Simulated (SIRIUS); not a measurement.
Here is a SIRIUS 7.12.0 calculation.

File sirius.json:

```json
{
  "control": {
    "processing_unit": "cpu",
    "std_evp_solver_name": "lapack",
    "gen_evp_solver_name": "lapack",
    "verbosity": 2,
    "print_forces": true,
    "ortho_rf": true,
    "use_second_variation": true,
    "rmt_max": 3.0,
    "num_bands_to_print": 24,
    "save_wf": true
  },
  "parameters": {
    "electronic_structure_method": "full_potential_lapwlo",
    "xc_functionals": ["XC_GGA_X_PBE_SOL", "XC_GGA_C_PBE_SOL"],
    "core_relativity": "dirac",
    "valence_relativity": "iora",
    "num_fv_states": 29,
    "smearing": "fermi_dirac",
    "smearing_width": 0.0018374661,
    "pw_cutoff": 20,
    "gk_cutoff": 3.5,
    "lmax_apw": 10,
    "lmax_rho": 8,
    "lmax_pot": 8,
    "num_mag_dims": 0,
    "auto_rmt": 0,
    "ngridk": [10, 10, 10],
    "shiftk": [0, 0, 0],
    "num_dft_iter": 80,
    "energy_tol": 1e-07,
    "density_tol": 1e-05,
    "use_symmetry": true
  },
  "settings": {"tol_ne": 1e-10},
  "iterative_solver": {"type": "exact"},
  "mixer": {"type": "anderson", "beta": 0.5, "max_history": 8},
  "unit_cell": {
    "lattice_vectors": [
      [-4.6828358231, 4.9731998011, 2.8059277108],
      [4.6828358231, -4.9731998011, 2.8059277108],
      [4.6828358231, 4.9731998011, -2.8059277108]
    ],
    "atom_types": ["As", "Ga"],
    "atom_files": {"As": "As.json", "Ga": "Ga.json"},
    "atoms": {"As": [[0.952416, 0.952416, 0.0]], "Ga": [[0.602063, 0.102063, 0.5]]}
  }
}
```

File As.json:

```json
{
  "name": "arsenic",
  "symbol": "As",
  "number": 33,
  "mass": 74.9216,
  "rmin": 1e-06,
  "rmt": 2.4,
  "nrmt": 800,
  "rinf": 15.07,
  "core": "1s2s2p",
  "valence": [
    {"basis": [{"enu": 0.02, "dme": 0, "n": 0, "auto": 0}, {"enu": 0.02, "dme": 1, "n": 0, "auto": 0}]},
    {"l": 0, "n": 1, "basis": [{"enu": -0.0014, "dme": 0, "n": 0, "auto": 0}]},
    {"l": 1, "n": 2, "basis": [{"enu": 0.12, "dme": 0, "n": 0, "auto": 0}]},
    {"l": 2, "n": 3, "basis": [{"enu": 0.12, "dme": 0, "n": 0, "auto": 0}]},
    {"l": 3, "n": 4, "basis": [{"enu": 0.12, "dme": 0, "n": 0, "auto": 0}]}
  ],
  "lo": [
    {
      "l": 0,
      "basis": [{"enu": -0.0014, "dme": 0, "n": 0, "auto": 0}, {"enu": -0.0014, "dme": 1, "n": 0, "auto": 0}]
    },
    {
      "l": 0,
      "basis": [{"enu": -0.0014, "dme": 1, "n": 0, "auto": 0}, {"enu": -0.0014, "dme": 2, "n": 0, "auto": 0}]
    },
    {
      "l": 0,
      "basis": [{"enu": -6.6308, "dme": 0, "n": 3, "auto": 1}, {"enu": -6.6308, "dme": 1, "n": 3, "auto": 1}]
    },
    {
      "l": 0,
      "basis": [{"enu": -0.0014, "dme": 0, "n": 0, "auto": 0}, {"enu": 2.0819, "dme": 0, "n": 0, "auto": 0}]
    },
    {"l": 1, "basis": [{"enu": 0.12, "dme": 0, "n": 0, "auto": 0}, {"enu": 0.12, "dme": 1, "n": 0, "auto": 0}]},
    {
      "l": 1,
      "basis": [{"enu": -4.5809, "dme": 0, "n": 3, "auto": 1}, {"enu": -4.5809, "dme": 1, "n": 3, "auto": 1}]
    },
    {
      "l": 1,
      "basis": [{"enu": -4.5809, "dme": 1, "n": 3, "auto": 1}, {"enu": 0.12, "dme": 0, "n": 0, "auto": 0}]
    },
    {"l": 1, "basis": [{"enu": 0.12, "dme": 0, "n": 0, "auto": 0}, {"enu": 3.3144, "dme": 0, "n": 0, "auto": 0}]},
    {"l": 2, "basis": [{"enu": 0.12, "dme": 0, "n": 0, "auto": 0}, {"enu": 0.12, "dme": 1, "n": 0, "auto": 0}]},
    {
      "l": 2,
      "basis": [{"enu": -1.1885, "dme": 0, "n": 3, "auto": 1}, {"enu": -1.1885, "dme": 1, "n": 3, "auto": 1}]
    },
    {
      "l": 2,
      "basis": [{"enu": -1.1885, "dme": 1, "n": 3, "auto": 1}, {"enu": 0.12, "dme": 0, "n": 0, "auto": 0}]
    },
    {"l": 2, "basis": [{"enu": 0.12, "dme": 0, "n": 0, "auto": 0}, {"enu": 3.7311, "dme": 0, "n": 0, "auto": 0}]},
    {"l": 3, "basis": [{"enu": 0.12, "dme": 0, "n": 0, "auto": 0}, {"enu": 0.12, "dme": 1, "n": 0, "auto": 0}]},
    {"l": 3, "basis": [{"enu": 0.12, "dme": 0, "n": 0, "auto": 0}, {"enu": 3.1408, "dme": 0, "n": 0, "auto": 0}]}
  ],
  "free_atom": [... radial grid and density of the free atom, the start of the SCF ...]
}
```

Ga.json

```json
{
  "name": "gallium",
  "symbol": "Ga",
  "number": 31,
  "mass": 69.723,
  "rmin": 1e-06,
  "rmt": 2.4,
  "nrmt": 800,
  "rinf": 19.67,
  "core": "1s2s2p",
  "valence": [
    {"basis": [{"enu": 0.02, "dme": 0, "n": 0, "auto": 0}, {"enu": 0.02, "dme": 1, "n": 0, "auto": 0}]},
    {"l": 0, "n": 1, "basis": [{"enu": 0.0521, "dme": 0, "n": 0, "auto": 0}]},
    {"l": 1, "n": 2, "basis": [{"enu": 0.12, "dme": 0, "n": 0, "auto": 0}]},
    {"l": 2, "n": 3, "basis": [{"enu": 0.12, "dme": 0, "n": 0, "auto": 0}]},
    {"l": 3, "n": 4, "basis": [{"enu": 0.12, "dme": 0, "n": 0, "auto": 0}]}
  ],
  "lo": [
    {
      "l": 0,
      "basis": [{"enu": 0.0521, "dme": 0, "n": 0, "auto": 0}, {"enu": 0.0521, "dme": 1, "n": 0, "auto": 0}]
    },
    {
      "l": 0,
      "basis": [{"enu": -5.1843, "dme": 0, "n": 3, "auto": 1}, {"enu": -5.1843, "dme": 1, "n": 3, "auto": 1}]
    },
    {
      "l": 0,
      "basis": [{"enu": -5.1843, "dme": 1, "n": 3, "auto": 1}, {"enu": 0.0521, "dme": 0, "n": 0, "auto": 0}]
    },
    {
      "l": 0,
      "basis": [{"enu": 0.0521, "dme": 0, "n": 0, "auto": 0}, {"enu": 2.8298, "dme": 0, "n": 0, "auto": 0}]
    },
    {"l": 1, "basis": [{"enu": 0.12, "dme": 0, "n": 0, "auto": 0}, {"enu": 0.12, "dme": 1, "n": 0, "auto": 0}]},
    {
      "l": 1,
      "basis": [{"enu": -3.4008, "dme": 0, "n": 3, "auto": 1}, {"enu": -3.4008, "dme": 1, "n": 3, "auto": 1}]
    },
    {
      "l": 1,
      "basis": [{"enu": -3.4008, "dme": 1, "n": 3, "auto": 1}, {"enu": 0.12, "dme": 0, "n": 0, "auto": 0}]
    },
    {"l": 1, "basis": [{"enu": 0.12, "dme": 0, "n": 0, "auto": 0}, {"enu": 3.3144, "dme": 0, "n": 0, "auto": 0}]},
    {"l": 2, "basis": [{"enu": 0.12, "dme": 0, "n": 0, "auto": 0}, {"enu": 0.12, "dme": 1, "n": 0, "auto": 0}]},
    {
      "l": 2,
      "basis": [{"enu": -0.4941, "dme": 0, "n": 3, "auto": 1}, {"enu": -0.4941, "dme": 1, "n": 3, "auto": 1}]
    },
    {
      "l": 2,
      "basis": [{"enu": -0.4941, "dme": 1, "n": 3, "auto": 1}, {"enu": 0.12, "dme": 0, "n": 0, "auto": 0}]
    },
    {"l": 2, "basis": [{"enu": 0.12, "dme": 0, "n": 0, "auto": 0}, {"enu": 3.7311, "dme": 0, "n": 0, "auto": 0}]},
    {"l": 3, "basis": [{"enu": 0.12, "dme": 0, "n": 0, "auto": 0}, {"enu": 0.12, "dme": 1, "n": 0, "auto": 0}]},
    {"l": 3, "basis": [{"enu": 0.12, "dme": 0, "n": 0, "auto": 0}, {"enu": 3.1408, "dme": 0, "n": 0, "auto": 0}]}
  ],
  "free_atom": [... radial grid and density of the free atom, the start of the SCF ...]
}
```

The input sirius_start.json:

```json
{
  "control": {
    "processing_unit": "cpu",
    "std_evp_solver_name": "lapack",
    "gen_evp_solver_name": "lapack",
    "verbosity": 1,
    "print_forces": false,
    "ortho_rf": true,
    "use_second_variation": true,
    "rmt_max": 3.0,
    "num_bands_to_print": 24,
    "save_wf": false
  },
  "parameters": {
    "electronic_structure_method": "full_potential_lapwlo",
    "xc_functionals": ["XC_LDA_X", "XC_LDA_C_PW"],
    "core_relativity": "dirac",
    "valence_relativity": "iora",
    "num_fv_states": 29,
    "smearing": "fermi_dirac",
    "smearing_width": 0.0055123983,
    "pw_cutoff": 20,
    "gk_cutoff": 2.8,
    "lmax_apw": 10,
    "lmax_rho": 8,
    "lmax_pot": 8,
    "num_mag_dims": 0,
    "auto_rmt": 0,
    "ngridk": [4, 4, 4],
    "shiftk": [0, 0, 0],
    "num_dft_iter": 30,
    "energy_tol": 0.01,
    "density_tol": 0.05,
    "use_symmetry": true
  },
  "settings": {"tol_ne": 1e-10},
  "iterative_solver": {"type": "exact"},
  "mixer": {"type": "anderson", "beta": 0.5, "max_history": 8},
  "unit_cell": {
    "lattice_vectors": [
      [-4.6828358231, 4.9731998011, 2.8059277108],
      [4.6828358231, -4.9731998011, 2.8059277108],
      [4.6828358231, 4.9731998011, -2.8059277108]
    ],
    "atom_types": ["As", "Ga"],
    "atom_files": {"As": "As.json", "Ga": "Ga.json"},
    "atoms": {"As": [[0.952416, 0.952416, 0.0]], "Ga": [[0.602063, 0.102063, 0.5]]}
  }
}
```

Potentials or basis: all-electron FP-LAPW, apw+lo standard.

Launch:

```console
$ OMP_NUM_THREADS=1 sirius.scf --input=sirius_start.json --output=start.json
$ OMP_NUM_THREADS=1 sirius.scf --input=sirius.json --output=output.json --task=1
```

Question: Estimate the band gap on the k mesh.

Answer: None (metal or under the smearing width).

Question: Predict the largest force.

Answer: 0.021 eV/Å.

Forces on the atoms (eV/Å):
```
As   0.000  0.000 -0.020
Ga   0.000  0.000  0.021
```

The PBEsol single point behind this (2 atoms in its input) took 3.6 min of wall time on one thread of Arm Neoverse N1. The host was shared with other jobs, which can slow a run.
